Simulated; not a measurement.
**CdI2: the effect of functional**

The system is CdI2.

```
I Cd
1.0
     4.32724    0.00000    0.00000
    -2.16362    3.74750    0.00000
     0.00000    0.00000    6.99352
I Cd
2 1
Direct
  0.66667 0.33333 0.75080
  0.33333 0.66667 0.24920
  0.00000 0.00000 0.00000
```

The cell isn't the ideal one: volume scaled by 1.06.

Alike in all runs:

| Property | Result |
| --- | --- |
| Program | unnamed code |
| Task | single point |
| Potentials or basis | built-in PAW |
| k mesh | 7 × 7 × 4 |
| Occupations | fermi-dirac, width 0.05 eV |
| Spin | no spin polarisation |

| functional | cutoff | gap on the mesh (eV) | pressure (GPa) | largest force (eV/Å) |
| --- | --- | --- | --- | --- |
| LDA | 420 eV (not typed: the program's choice for these potentials) | 2.03 | -3.4 | 0.50 |
| PBE | 420 eV (not typed: the program's choice for these potentials) | 2.30 | -0.1 | 0.18 |
| PBEsol | 420 eV (not typed: the program's choice for these potentials) | 2.19 | -2.1 | 0.38 |
| r2SCAN | 500 eV (not typed: the program's choice for these potentials) | ? | ? | ? |

Question: What does the run with functional r2SCAN give?

Answer: gap on the mesh 2.79 eV; pressure -0.9 GPa; largest force 0.26 eV/Å.

Caveats: odd divisions of the mesh miss points on the zone boundary, where band edges often lie, so the gap on the mesh can be too wide; spin-orbit coupling is left out, which moves the levels of the heavy elements; the PAW data sets come from PBE, with cores solved anew for the run's functional, which leaves a small shift of forces and pressure (some runs); this functional lacks dispersion, which binds the layers, so the pressure and a relaxed spacing across them are unreliable (some runs).

A k mesh can miss the band edges.

Wall times with 3 atoms in the input: PBE single point, 4.1 s; PBEsol single point, 4.3 s; LDA single point, 4.7 s; r2SCAN single point, 10 s. They ran on 2 threads of Intel Xeon at 2.7 GHz. Launch command: `dft run input.yaml --threads 2 --pin off --max-ram 5632MiB --backend cpu --events-out ev --progress --plain --runs-dir out`. Each time covers all that its run computed. The hosts were shared, and the program was a development build.
